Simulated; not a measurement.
Method: DFT PBE, scalar-relativistic, plane waves, PAW. All cells share a 420 eV cutoff and Γ-centred k meshes spaced at most about 0.3 Å⁻¹ (about 0.25 or finer for metals, 2π included). Spin is collinear.

All energies are static (0 K, no zero-point motion).

Two relaxed structures of CrI₂:

A. (parallel moments up to 3.7 μB)

Space group P4/mmm (No. 123). a = 4.166 Å, b = 4.166 Å, c = 5.508 Å, α = 90.00°, β = 90.00°, γ = 90.00°
```json
{"atom": "Cr", "site": "1a", "symmetry": "4/mmm", "x": "0.0000", "y": "0.0000", "z": "0.0000"}
{"atom": "I", "site": "1b", "symmetry": "4/mmm", "x": "0.0000", "y": "0.0000", "z": "0.5000"}
{"atom": "I", "site": "1c", "symmetry": "4/mmm", "x": "0.5000", "y": "0.5000", "z": "0.0000"}
```

B. (parallel moments up to 3.6 μB)

Space group C2/m (No. 12). a = 7.883 Å, b = 3.945 Å, c = 8.316 Å, α = 90.00°, β = 114.40°, γ = 90.00°
```csv
atom,site,symmetry,x,y,z
Cr,2a,2/m,0.0000,0.0000,0.0000
I,4i,m,0.2812,0.0000,0.7847
```

Task: Which is lower in energy, and by how much?

Result: B is lower, by 191 meV/atom. A has space group P4/mmm (No. 123), 31.9 Å³/atom and no gap on its mesh; B has space group C2/m (No. 12), 39.3 Å³/atom and a gap of 0.42 eV. Counting I atoms around Cr (those within 1.25 times the shortest such distance or 1.15 times the sum of covalent radii; a plus sign parts nearer from farther groups), A has Cr 6 and B has Cr 4+2. Origin: A, invented; B, reached from a Materials Project cell.

No dispersion correction is applied, so the spacing and binding between layers, chains or molecules are poorly described (C2/m), and this can change margins and order among such cells. Spin–orbit coupling, which can matter for I, is left out. Kohn–Sham gaps at this level usually fall short of measured ones. The missing spin–orbit coupling can work the other way here. No Hubbard U is applied to the 3d shell of Cr. Another magnetic order may lie lower. Cells relaxed within their symmetry can be saddle points.
